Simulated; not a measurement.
The cell is COD entry 1537420, as deposited and not checked against the literature; nothing was relaxed.

A run of the program printed the following.

```
Warning: crystal.symmetry: narrowed to the stabiliser of the k-point mesh — unitary ops 16 → 4; excluded 12 operations that carry a point of the 5×5×7 mesh (shift [0, 0, 0]) off the mesh (the run samples exactly the mesh kpoints.mp_grid names, as under crystal.symmetry.detect: false, and its converged state has the mesh's symmetry, not the crystal's; ε∞, the Born charges and the force constants of a linear response (`dielectric:` by the response, `phonons.method: dfpt`) are averaged over those of the crystal's operations that the state keeps within a tolerance, where `mesh_tensors`, `unaveraged_element` or `gamma_mean_max_change_ev_ang2` stands beside them; a row that `dielectric.field_direction` solves alone is averaged likewise, with nothing beside; a Γ-centred mesh of equal divisions is mapped onto itself by every operation and keeps the whole group, as does a half-shifted one under kpoints.further_shifts: images)
basis.fft_grid_basis auto: the FFT boxes are laid along the combinations [[1, 0, 1], [0, 1, 1], [0, 0, 1]] of the cell's own vectors, 3.928, 3.928 and 7.475 Å long. The dense box has 30×30×54 points. Along the cell's own vectors, as sized, it would have 54×54×54, 3.24 times as many. Of the 16 symmetry operations that the crystal satisfies within crystal.symmetry.tolerance (time reversal apart; of a slab, those that keep its plane) the dense box along the cell's own vectors carries 16, and the one as laid loses 12 of those. basis.fft_grid_basis: typed keeps the cell's own vectors: state it where this run's energies or levels are differenced outside the engine with another run's, or held beside a run that keeps those vectors.
hamiltonian.pseudopotentials.datasets: crystal makes datasets for this crystal and solves the spheres of its atoms anew in each pass: cutoff 480.0 eV, the density's 1920.0 eV; for an error of 0.50 meV an atom under PBE, 2.5 meV for the cell; an energy difference from a run of another recipe may be off by several times the error for the cell, under r2SCAN by more, where some 0.1 meV an atom stays at smaller errors; O in spheres of 0.836 Å, 6 of its electrons in bands; K in spheres of 1.376 Å, 9 of its electrons in bands; Hg in spheres of 1.111 Å, 12 of its electrons in bands, 8 on its site; only band paths and densities of states list, in semicore columns, the levels of the semicore shells that are solved separately: 5s of Hg, 5p of Hg
Hg: output.efg is read without spin–orbit coupling, which moves field gradients at and beside such atoms by some per cent and up to a factor of two; PAW files take it under magnetization.noncollinear and magnetization.spin_orbit
Engine: dft
Pseudopotentials: kind: all_electron
Pseudopotential: K, paw, valence charge 9, recommended cutoff 480 eV (normal), Koelling and Harmon's equation, gaussian nucleus
Pseudopotential: Hg, paw, valence charge 20, recommended cutoff 480 eV (normal), Koelling and Harmon's equation, gaussian nucleus
Pseudopotential: O, paw, valence charge 6, recommended cutoff 480 eV (normal), Koelling and Harmon's equation, gaussian nucleus
Functional definition: PBE
  parameter kappa = 0.804
  parameter beta = 0.06672455060314922
  exchange = pbe_x(kappa = kappa, mu = beta*pi^2/3)
  correlation = pbe_c(beta = beta)
Crystal: 5 atoms, lattice volume = 107.079 Å³
Basis set: ecut = 480 eV, 2549 PW (Γ), FFT grids on a1+a3, a2+a3, a3, exchange–correlation on 60×60×108 points (8 copies of the dense FFT grid, shifted against one another)
Bands: 26, of which v1, the nominal top of the filled ones, is band 21 counted from 1 (20 counted from 0)
Symmetry: 4 space group operations
k-points: 54 of 175
Non-local potential: K, projectors of the file, l = 0: 2, l = 1: 2, l = 2: 2
Non-local potential: Hg, projectors of the file, l = 0: 1, l = 1: 1, l = 2: 2
Non-local potential: O, projectors of the file, l = 0: 1, l = 1: 2
PAW form: soft (Blöchl's): semilocal exchange-correlation on the pseudo side does not see the compensation charge
PAW one-centre angular grid: K, 110 points (default); XC on its mesh's 1971 points in the sphere
PAW one-centre angular grid: Hg, 590 points (default); XC on its mesh's 1741 points in the sphere
PAW one-centre angular grid: O, 110 points (default); XC on its mesh's 1885 points in the sphere
Initial density: superposition of atomic densities (neutral atoms: chi_scale 0, normalization atom)
Initial wavefunctions: pseudopotential atomic-orbital guess
Functional: x = pbe(κ = 0.804, μ = 0.2195149727645171), c = pbe(β = 0.06672455060314922)
iter 1 solved again at ethr=5.99e-2 eV; its pass at ethr=1.00e-1 eV (dr2=2.52e1 eV) is discarded
SCF iter   1: F=—  HF=-570702.929510 eV  |F-HF|=—  |Δ(HF+E_count)|=         —  Δρ=1.34e-1  dr2=2.52e1  ethr=5.99e-2  ⟨swp⟩=2.3  Hψ=7019  notcnv=0
preconditioner: auto → Resta (q_TF=auto, 2.334 Å⁻¹)  ε∞=3.7  [insulator: Δε(μ)=3.371 eV  Ē_g=13.416 eV  σ=0.020 eV  W_gap=1.00  n_scr=24 (ndim 8)  ℏωp=22.1 eV  f_vac=0.000  D(μ)=0.00/eV (n_scr^D=0)  ε∞_Penn≈3.7]
iter 2 solved again at ethr=4.78e-3 eV; its pass at ethr=5.99e-2 eV (dr2=2.01e0 eV) is discarded
SCF iter   2: F=—  HF=-570696.892100 eV  |F-HF|=—  |Δ(HF+E_count)|=    6.04e0  Δρ=6.18e-2  dr2=2.01e0  ethr=4.78e-3  ⟨swp⟩=3.1  Hψ=6401  notcnv=0  defer=13
SCF iter   3: F=—  HF=-570696.479075 eV  |F-HF|=—  |Δ(HF+E_count)|=   4.13e-1  Δρ=2.33e-2  dr2=6.63e-1  ethr=4.78e-3  ⟨swp⟩=3.3  Hψ=3215  notcnv=0  defer=9
SCF iter   4: F=—  HF=-570696.296999 eV  |F-HF|=—  |Δ(HF+E_count)|=   1.82e-1  Δρ=6.47e-3  dr2=3.56e-2  ethr=1.58e-3  ⟨swp⟩=4.9  Hψ=3489  notcnv=0  defer=24
SCF iter   5: F=—  HF=-570696.297715 eV  |F-HF|=—  |Δ(HF+E_count)|=   7.16e-4  Δρ=1.49e-3  dr2=3.83e-3  ethr=8.47e-5  ⟨swp⟩=4.6  Hψ=3993  notcnv=0  defer=40
SCF iter   6: F=—  HF=-570696.302852 eV  |F-HF|=—  |Δ(HF+E_count)|=   5.14e-3  Δρ=6.15e-4  dr2=6.41e-4  ethr=9.13e-6  ⟨swp⟩=2.3  Hψ=6531  notcnv=0  defer=18
SCF iter   7: F=—  HF=-570696.303074 eV  |F-HF|=—  |Δ(HF+E_count)|=   2.22e-4  Δρ=1.72e-4  dr2=4.41e-5  ethr=1.53e-6  ⟨swp⟩=3.6  Hψ=3148  notcnv=0  defer=20
SCF iter   8: F=—  HF=-570696.303116 eV  |F-HF|=—  |Δ(HF+E_count)|=   4.14e-5  Δρ=4.99e-5  dr2=3.27e-6  ethr=1.05e-7  ⟨swp⟩=3.4  Hψ=3436  notcnv=0  defer=13
SCF iter   9: F=—  HF=-570696.303123 eV  |F-HF|=—  |Δ(HF+E_count)|=   7.06e-6  Δρ=1.55e-5  dr2=2.65e-7  ethr=7.79e-9  ⟨swp⟩=3.2  Hψ=3269  notcnv=0  defer=7
SCF iter  10: F=-570696.303123 eV  HF=-570696.303123 eV  |F-HF|=2.68e-8  |Δ(HF+E_count)|=   6.94e-7  Δρ=3.30e-6  dr2=1.59e-8  ethr=6.32e-10  ⟨swp⟩=3.1  Hψ=3234  notcnv=0  defer=6
SCF 1 converged in 10 iterations: F = -570696.303119 eV  dr2 = 1.59e-8
  Residual-converged pass: ⟨swp⟩=3.8  Hψ=3588  notcnv=0  max |occ|·‖R‖ = 6.7e-6 eV (tolerance 6.7e-6 eV)  dr2=1.68e-8  dr2_onsite=3.27e-9  max |Δocc| = 0.0e0
  greatest PAW one-centre occupation: 0.986 electrons in one spin orbital (limit 2), on the K atom at site 1 (counted from 0), in its partial waves of l = 0
NSCF: frozen V_eff on 65 k-points
SCF converged after 10 iterations
Free energy (F): -570696.303119 eV
Harris-Foulkes:  -570696.303119 eV  (|F-HF|=2.68e-8)
Internal energy: -570696.303119 eV  (E = F + TS)
E sigma→0 (E₀):  -570696.303119 eV
Past the cutoff: the bands carry plane waves up to 1.75 times it, of which those up to 1.5 times it add -0.000181 eV an atom, each by itself; the spheres take 0.000203 eV an atom off the energy for waves past 1.75 times it
By the cutoff:   a pressure is off by up to 0.006 GPa (1.2 times the spheres' own share and the shells' term, over an atom's volume, and 0.004 GPa: a bound that held against runs at twice the plane waves)
Past the cutoffs: a stress includes 0.0015 GPa for waves and charges beyond them, in addition to the slope of what the spheres take
In the spheres:  the bands' charges fall short by 3.5e-6 e at most (sound up to 1e-3), those of shells solved beside the bands by 7.6e-7 e (sound up to 5e-4)
Fermi energy:    7.829775 eV
--- Per-component energies (eV) ---
  The terms above E_closure are by the made datasets' own strengths, without shells solved beside the bands.
--- Forces (eV/Å), atoms counted from 1 ---
  atom   1  K      0.00000568     0.00000568     0.00245503
  atom   2  K     -0.00000568    -0.00000568    -0.00245503
  atom   3  Hg     0.00000000     0.00000000    -0.00000000
  atom   4  O      0.00000006     0.00000006     0.46651600
  atom   5  O     -0.00000006    -0.00000006    -0.46651600
  max |Σ_I F_I| component: 5.55e-17 eV/Å
--- Stress (GPa, compression-positive) ---
        1.223587      -0.000011       0.000000
       -0.000011       1.223587       0.000000
        0.000000       0.000000       4.196932
  P = ⅓ Tr σ = 2.2147 GPa (22.147 kbar)
  It holds what live shells' own plane waves past their cutoff add
--- PAW observables at the nuclei: V_zz in 10²¹ V/m², potentials from the cell's mean, atoms counted from 1 ---
  atom   1  K  V_zz =    +2.312973   η = 0.0000   by run symmetry: allowed
            electrostatic potential = -2066.510111 V   contact ρ = 34807.930775 e/Å³
  atom   2  K  V_zz =    +2.312973   η = 0.0000   by run symmetry: allowed
            electrostatic potential = -2066.510111 V   contact ρ = 34807.930775 e/Å³
  atom   3  Hg V_zz =   -70.504260   η = 0.0000   by run symmetry: allowed
            electrostatic potential = -16785.052347 V   contact ρ = 14120792.164790 e/Å³
  atom   4  O  V_zz =   +13.489090   η = 0.0000   by run symmetry: allowed
            electrostatic potential = -622.350851 V   contact ρ = 2159.298450 e/Å³
  atom   5  O  V_zz =   +13.489090   η = 0.0000   by run symmetry: allowed
            electrostatic potential = -622.350851 V   contact ρ = 2159.298450 e/Å³
--- Band table (eV; the first three rows and the last of 54) ---
  k-point 0: bands = ["-21.9435", "-21.8552", "-9.8502", "-9.2375", "-5.7300", "-5.4114", "-5.4114", "-5.2824", "-5.2125", "-5.2125", "-0.0764", "0.3557", "0.3557", "0.4511", "0.7694", "2.5440", "4.6692", "5.7678", "5.7678", "6.6693", "6.6693", "9.0391", "12.4468"]
  k-point 1: bands = ["-21.9289", "-21.8570", "-9.8714", "-9.2570", "-5.6993", "-5.4602", "-5.3382", "-5.2999", "-5.2401", "-5.2219", "-0.0177", "0.3143", "0.3335", "0.5276", "0.7300", "2.7585", "4.6917", "5.4503", "5.6635", "6.4321", "6.5942", "9.2390", "12.6409"]
  k-point 2: bands = ["-21.8967", "-21.8618", "-9.8796", "-9.2463", "-5.6156", "-5.5689", "-5.3982", "-5.3637", "-5.3022", "-5.2415", "0.0756", "0.2499", "0.2861", "0.6324", "0.7160", "3.3499", "4.7388", "5.2106", "5.4473", "6.2475", "6.4781", "9.4657", "11.2301"]
  k-point 53: bands = ["-21.9315", "-21.8579", "-9.9121", "-9.2073", "-5.6520", "-5.4285", "-5.3873", "-5.3417", "-5.2202", "-5.2104", "0.0322", "0.3049", "0.3443", "0.5050", "0.7418", "2.4874", "4.6786", "5.5716", "5.7424", "6.4475", "6.5860", "10.0297", "11.5829"]
```

The cell and starting positions:

```
CELL_PARAMETERS angstrom
-1.96400 1.96400 6.94000
1.96400 -1.96400 6.94000
1.96400 1.96400 -6.94000
ATOMIC_POSITIONS crystal
K 0.33100 0.33100 0.00000
K 0.66900 0.66900 0.00000
Hg 0.00000 0.00000 0.00000
O 0.14100 0.14100 0.00000
O 0.85900 0.85900 0.00000
```

Parts of the input that the log doesn't repeat:

```yaml
  band_path:
    path:
      - [0.0, 0.0, 0.0]
      - [0.0, 0.0, 0.5]
      - [0.25, 0.25, 0.25]
      - [0.0, 0.5, 0.0]
      - [0.0, 0.0, 0.0]
      - [0.5, 0.5, -0.5]
      - [0.2700218422, 0.7299781578, -0.2700218422]
      - [-0.2700218422, 0.2700218422, 0.2700218422]
      - [0.0, 0.0, 0.0]
    npoints: 8
output:
  forces: true
  stress: true
  eigenvalues: true
  efg: { contact_densities: true }
```

(1) Write the input that produced this log.

## Answers

(1) 
```yaml
crystal:
  lattice:
    - [-1.964, 1.964, 6.94]
    - [1.964, -1.964, 6.94]
    - [1.964, 1.964, -6.94]
  atoms:
    - { symbol: K, position: [0.331, 0.331, 0.0] }
    - { symbol: K, position: [0.669, 0.669, 0.0] }
    - { symbol: Hg, position: [0.0, 0.0, 0.0] }
    - { symbol: O, position: [0.141, 0.141, 0.0] }
    - { symbol: O, position: [0.859, 0.859, 0.0] }
kpoints:
  mp_grid: { grid: [5, 5, 7] }
  band_path:
    path:
      - [0.0, 0.0, 0.0]
      - [0.0, 0.0, 0.5]
      - [0.25, 0.25, 0.25]
      - [0.0, 0.5, 0.0]
      - [0.0, 0.0, 0.0]
      - [0.5, 0.5, -0.5]
      - [0.2700218422, 0.7299781578, -0.2700218422]
      - [-0.2700218422, 0.2700218422, 0.2700218422]
      - [0.0, 0.0, 0.0]
    npoints: 8
scf:
  occupations: { method: fermi_dirac, width: 0.02 }
hamiltonian:
  xc: pbe
  pseudopotentials: { kind: all_electron, datasets: crystal }
output:
  forces: true
  stress: true
  eigenvalues: true
  efg: { contact_densities: true }
```
This is the input that was run; digits and keys that the log doesn't show could differ in an equivalent one.

The run behind this (5 atoms in its input) took 47 s of wall time on 2 threads (processor not recorded). The program was a development build.
